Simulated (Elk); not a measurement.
An Elk run on GaIr with settings drawn from a wide range, so not all are converged; totals and levels move with the basis, and no second program has checked them. These are results of Elk 11.2.3 with local patches, DFT, PBE, all-electron APW+lo, Dirac cores, scalar-relativistic bands, not measurements. Elk's input is in atomic units.

Command: `OMP_NUM_THREADS=1 elk` The run took 30 s on 1 thread of Arm Neoverse V1, on a shared host, peak memory 0.06 GiB.

```
tasks
  0
  110
  115
  10
  21

xctype
  20

rgkmax
  9

gmaxvr
  10

lmaxapw
  8

lmaxo
  8

lmaxi
  4

nrmtscf
  1

nempty
  4

epspot
  1e-07

epsengy
  0.0001

maxscl
  60

swidth
  0.002

stype
  3

lradstp
  2

mixtype
  3

hmaxvr
  4

nxoapwlo
  1

tforce
  .true.

sppath
  './'

avec
  5.76093886433 0.00000000000 0.00000000000
  0.00000000000 5.76093886433 0.00000000000
  0.00000000000 0.00000000000 5.76093886433

atoms
  2
  'Ga.in'
  1
  0.000000000000 0.000000000000 0.000000000000   0.000 0.000 0.000
  'Ir.in'
  1
  0.500000000000 0.500000000000 0.500000000000   0.000 0.000 0.000

ngridk
  6 6 6

wplot
  120 100 1
  -0.55 0.3

plot1d
  8 30
  0.0000000000 0.0000000000 0.0000000000
  0.0000000000 0.5000000000 0.0000000000
  0.5000000000 0.5000000000 0.0000000000
  0.0000000000 0.0000000000 0.0000000000
  0.5000000000 0.5000000000 0.5000000000
  0.0000000000 0.5000000000 0.0000000000
  0.5000000000 0.5000000000 0.5000000000
  0.5000000000 0.5000000000 0.0000000000
```

Muffin-tin radii in the species files: Ir 2.33, Ga 2.00 bohr.

Structure from Materials Project entry mp-11388 (possibly hypothetical), not relaxed further. The listed cell was then made from it by scaling, straining or moving an atom.

No spin–orbit coupling, which matters for the heavy atoms here.

What does the run give?

It converged; total energy -19802.2847 Ha, charge error 0.0085 e; sphere charges Ga1 28.83, Ir2 74.85 e; gap none; Ga1 core levels 1s 10223.0, 2s 1257.8, 2p1/2 1112.9, 2p3/2 1085.3, 3s 144.2, 3p1/2 97.4, 3p3/2 93.8 eV below the Fermi level; 16 SCF iterations.
